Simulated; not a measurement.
TaN: one input, then a changed one

The geometry is COD entry 2310957, unchecked; take it as a test cell.

First run: DFT, PBE, all-electron LAPW, scalar-relativistic.

Command: `dft run input.yaml --threads 1 --pin off --max-ram 2048MiB --backend cpu --events-out ev --progress --plain --runs-dir out` The run took 4 s on 1 thread of AMD EPYC 9R45 96-Core Processor (Zen 5) (shared host), peak memory 0.39 GiB.

```yaml
crystal:
  lattice:
    - [0.0, 2.179, 2.179]
    - [2.179, 0.0, 2.179]
    - [2.179, 2.179, 0.0]
  atoms:
    - { symbol: Ta, position: [0.5, 0.5, 0.5] }
    - { symbol: "N", position: [0.0, 0.0, 0.0] }
kpoints:
  mp_grid: { grid: [9, 9, 9] }
scf:
  occupations: { method: fermi_dirac, width: 0.02 }
hamiltonian:
  xc: pbe
  pseudopotentials:
    kind: all_electron
    lapw: { basis_error: 0.0005 }
    dirac_shells: { Ta: ["4p", "4d"] }
output:
  forces: true
  stress: true
  eigenvalues: true
```

Result: converged; pressure 14.62 GPa; no gap on the k mesh; 8 SCF iterations.

No spin–orbit coupling, which matters for the heavy atoms here.

The input is then changed:

```diff
@@ -10,5 +10,6 @@
   mp_grid: { grid: [9, 9, 9] }
 scf:
-  occupations: { method: fermi_dirac, width: 0.02 }
+  occupations: { method: gaussian, width: 0.3 }
+  convergence: { dr2_threshold: 1.0e-08 }
 hamiltonian:
   xc: pbe
@@ -21,3 +22,5 @@
   stress: true
   eigenvalues: true
+basis:
+  xc_grid: 1
```

Problem. What does the second run give?

Solution. It converged; energy at zero smearing -0.4 meV/atom from the first run; pressure 14.83 GPa; no gap on the k mesh; 11 SCF iterations.
